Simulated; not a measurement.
Crystal: AlGaAs2.

```xyz
4
Lattice="2.0057 1.1580 6.5459 -2.0057 1.1580 6.5459 0.0000 -2.3159 6.5459" Properties=species:S:1:pos:R:3 pbc="T T T"
As    0.0000    0.0000    7.3588
As    0.0000    0.0000   17.1860
Ga    0.0000    0.0000    9.8163
Al    0.0000    0.0000    0.0047
```

The cell comes from a database or a generator and needn't be the stable form of this composition.

Base run:

```yaml
Program: an electronic-structure code
Functional: PBE0
Potentials_or_basis: built-in PAW
Cutoff: 420 eV
Density_cutoff: 1680 eV
k_mesh: 6 × 6 × 6
Occupations: fermi-dirac, width 0.05 eV
Spin: no spin polarisation
```

Its results: band gap on the k mesh 2.32 eV, direct.

Task: The run is repeated on the same cell with these changes: functional from PBE0 to HSE06. What comes out?

Result: Band gap on the k mesh 1.73 eV, direct.

Not every run made on this cell is shown here.

Wall time of the runs with 4 atoms in the input: HSE06 band structure, 3.1 min; PBE0 band structure, 3.4 min. They ran on one NVIDIA H100 GPU, with 2 threads of AMD EPYC 7R13 (Zen 3). This isn't a like-for-like benchmark. The hosts were shared, and the program was a development build.
